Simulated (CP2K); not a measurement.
Set up this calculation in CP2K 2026.2, as the native input.

- Task: single point
- Functional: PBE
- Potentials or basis: GTH_POTENTIALS La GTH-PBE-q11; POTENTIAL_UZH As GTH-PBE-q5; TZVP-MOLOPT-SR-GTH, TZVP-MOLOPT-PBE-GTH basis
- Density cutoff: 6123 eV
- k mesh: 8 × 8 × 8
- Occupations: gaussian, width 0.05 eV
- Spin: no spin polarisation
- SCF solver: diagonalisation with k points
- Quickstep method: GPW
- EPS_DEFAULT: 1.0E-10
- EPS_SCF: 1.0E-6
- MAX_SCF: 100
- SCF_GUESS: ATOMIC
- k points reduced by the point group: yes
- Mesh centred on Gamma: yes
- CHOLESKY: OFF
- EPS_EIGVAL: 1.0E-7
- MIXING METHOD: BROYDEN_MIXING
- MIXING ALPHA: 0.4
- NBUFFER: 8
- NGRIDS: 4
- Basis sets: La TZVP-MOLOPT-SR-GTH-q11, As TZVP-MOLOPT-PBE-GTH-q5
- Potentials: La GTH-PBE-q11 of GTH_POTENTIALS, As GTH-PBE-q5 of POTENTIAL_UZH
- ADDED_MOS: [15]
- REL_CUTOFF (Ry): 60 Ry
- MIXING BETA (1/bohr): 1.5 1/bohr
- CUTOFF of the grids: 450 Ry

Crystal: LaAs.

```
La As
1.0
     4.34941    0.00000    0.00000
     2.17471    3.76670    0.00000
     2.17471    1.25557    3.55128
La As
1 1
Direct
  0.50000 0.50000 0.50000
  0.00000 0.00000 0.00000
```

These files were run (other wordings do the same):

laas_scf.inp

```
&GLOBAL
  PROJECT laas_scf
  RUN_TYPE ENERGY_FORCE
  PRINT_LEVEL LOW
&END GLOBAL
&FORCE_EVAL
  METHOD QS
  STRESS_TENSOR ANALYTICAL
  &DFT
    BASIS_SET_FILE_NAME BASIS_MOLOPT_UCL
    BASIS_SET_FILE_NAME BASIS_MOLOPT_UZH
    POTENTIAL_FILE_NAME GTH_POTENTIALS
    &MGRID
      CUTOFF 450
      REL_CUTOFF 60
      NGRIDS 4
    &END MGRID
    &QS
      METHOD GPW
      EPS_DEFAULT 1.0E-10
    &END QS
    &KPOINTS
      SCHEME MONKHORST-PACK 8 8 8
      GAMMA_CENTERED T
      SYMMETRY T
      SYMMETRY_BACKEND SPGLIB
    &END KPOINTS
    &SCF
      SCF_GUESS ATOMIC
      EPS_SCF 1.0E-6
      MAX_SCF 100
      ADDED_MOS 15
      CHOLESKY OFF
      EPS_EIGVAL 1.0E-7
      &DIAGONALIZATION ON
        ALGORITHM STANDARD
      &END DIAGONALIZATION
      &MIXING ON
        METHOD BROYDEN_MIXING
        ALPHA 0.4
        BETA 1.5
        NBUFFER 8
      &END MIXING
      &SMEAR ON
        METHOD GAUSSIAN
        SIGMA [eV] 0.05
      &END SMEAR
    &END SCF
    &XC
      &XC_FUNCTIONAL PBE
      &END XC_FUNCTIONAL
    &END XC
    &PRINT
      &KPOINTS ON
      &END KPOINTS
      &MULLIKEN ON
      &END MULLIKEN
      &MO ON
        ENERGIES T
        OCCUPATION_NUMBERS T
        &EACH
          QS_SCF 0
        &END EACH
        ADD_LAST NUMERIC
      &END MO
      &E_DENSITY_CUBE ON
        STRIDE 1
      &END E_DENSITY_CUBE
      &V_HARTREE_CUBE ON
        STRIDE 1
      &END V_HARTREE_CUBE
      &ELF_CUBE ON
        STRIDE 1
      &END ELF_CUBE
    &END PRINT
  &END DFT
  &SUBSYS
    &CELL
      A 4.3494138111 0.0000000000 0.0000000000
      B 2.1747069055 3.7667028520 0.0000000000
      C 2.1747069055 1.2555676173 3.5512815058
      PERIODIC XYZ
    &END CELL
    &COORD
      SCALED
      La  0.5000000000 0.5000000000 0.5000000000
      As  0.0000000000 0.0000000000 0.0000000000
    &END COORD
    &KIND La
      BASIS_SET TZVP-MOLOPT-SR-GTH-q11
      POTENTIAL GTH-PBE-q11
    &END KIND
    &KIND As
      BASIS_SET TZVP-MOLOPT-PBE-GTH-q5
      POTENTIAL GTH-PBE-q5
      POTENTIAL_FILE_NAME POTENTIAL_UZH
    &END KIND
    &PRINT
      &ATOMIC_COORDINATES ON
      &END ATOMIC_COORDINATES
      &CELL ON
      &END CELL
    &END PRINT
  &END SUBSYS
  &PRINT
    &FORCES ON
    &END FORCES
    &STRESS_TENSOR ON
    &END STRESS_TENSOR
  &END PRINT
&END FORCE_EVAL
```

Potentials or basis: GTH_POTENTIALS La GTH-PBE-q11; POTENTIAL_UZH As GTH-PBE-q5; TZVP-MOLOPT-SR-GTH, TZVP-MOLOPT-PBE-GTH basis.

Run with:

```console
$ OMP_NUM_THREADS=1 cp2k.psmp -i laas_scf.inp -o laas_scf.out
```

It gave:

* Pressure: 1.8 GPa
* Band gap on the k mesh: none (metal or under the smearing width)
* Mulliken charges: La +0.73; As -0.73 e

Caveat: Mulliken charges move with the basis; the basis of atomic orbitals isn't converged, which shifts pressures, moduli and gaps.

It took 100 s on 1 thread of Arm Neoverse V1, with other jobs on the host, peak memory 0.38 GiB.
